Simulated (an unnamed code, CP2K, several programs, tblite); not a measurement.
Energy against volume for an 8-atom cell of CaZrF6 (Fm-3m) from a materials database, at fixed shape and fractional coordinates, computed by several methods (PBE and r2SCAN, where shown, with plane waves in the unnamed code); the cell shown is that of r2SCAN. With free coordinates or axes held, a curve is too stiff, and on another method's shape its minimum isn't the method's own volume. Space group Fm-3m (No. 225), cubic; a = 8.532 Å in the conventional setting, 19.41 Å³ an atom. Ca has 6 F at 2.25 Å; Zr has 6 F at 2.01 Å; F has 1 Zr at 2.01 Å and 1 Ca at 2.25 Å. Calculated for a static, non-magnetic cell. Energies count from each curve's lowest point; fits are third-order Birch-Murnaghan.

Space group Fm-3m (No. 225). a = 8.532 Å, b = 8.532 Å, c = 8.532 Å, α = 90.00°, β = 90.00°, γ = 90.00°

| atom | site | symmetry | x | y | z |
| --- | --- | --- | --- | --- | --- |
| Ca | 4b | m-3m | 0.5000 | 0.0000 | 0.0000 |
| Zr | 4a | m-3m | 0.0000 | 0.0000 | 0.0000 |
| F | 24e | 4m.m | 0.2361 | 0.0000 | 0.0000 |

PBE/SZV (CP2K), on the shape of the cell shown:
```csv
V (Å³/atom),E (meV/atom)
17.082,222.92
18.247,92.18
19.412,23.63
20.576,0.00
21.741,9.10
```
V₀ = 20.78 Å³ an atom and B₀ = 75 GPa.

PBE/DZVP (CP2K), on the shape of the cell shown:

| V (Å³/atom) | E (meV/atom) |
| --- | --- |
| 17.082 | 123.55 |
| 18.247 | 35.95 |
| 19.412 | 0.00 |
| 20.576 | 1.46 |
| 21.741 | 30.22 |

V₀ = 19.93 Å³ an atom and B₀ = 76 GPa.

light PBE (260 eV, its own mesh), on the shape of the cell shown:
```csv
V (Å³/atom),E (meV/atom)
17.859,0.00
18.635,67.65
19.412,53.18
20.188,13.53
20.965,125.94
21.741,38.99
```
The points scatter about a smooth fit, as a low cutoff and a light mesh can make them, so no fit is quoted.

GFN1-xTB (tblite), on the shape of the cell shown, as a cluster of 32 atoms at the zone centre:
```tsv
V (Å³/atom)	E (meV/atom)
17.082	0.00
18.247	72.80
19.412	154.76
20.576	241.51
21.741	330.29
```
The lowest point is an end point, so the minimum isn't bracketed.

r2SCAN, on the shape of its own relaxed cell:
```csv
V (Å³/atom),E (meV/atom)
18.247,20.45
18.829,4.86
19.412,0.00
19.994,4.23
20.576,16.24
```
V₀ = 19.42 Å³ an atom and B₀ = 83 GPa.

Wall times, where recorded: PBE single point in the unnamed code (6 runs, 8 atoms), 0.5 to 0.8 s each on 2 threads; r2SCAN single point in the unnamed code (5 runs, 8 atoms), 3.6 to 4.2 s each on 2 threads. They ran on Arm Neoverse V2. The times give a sense of scale, and aren't a controlled comparison. The hosts were shared, and the unnamed code was a development build.
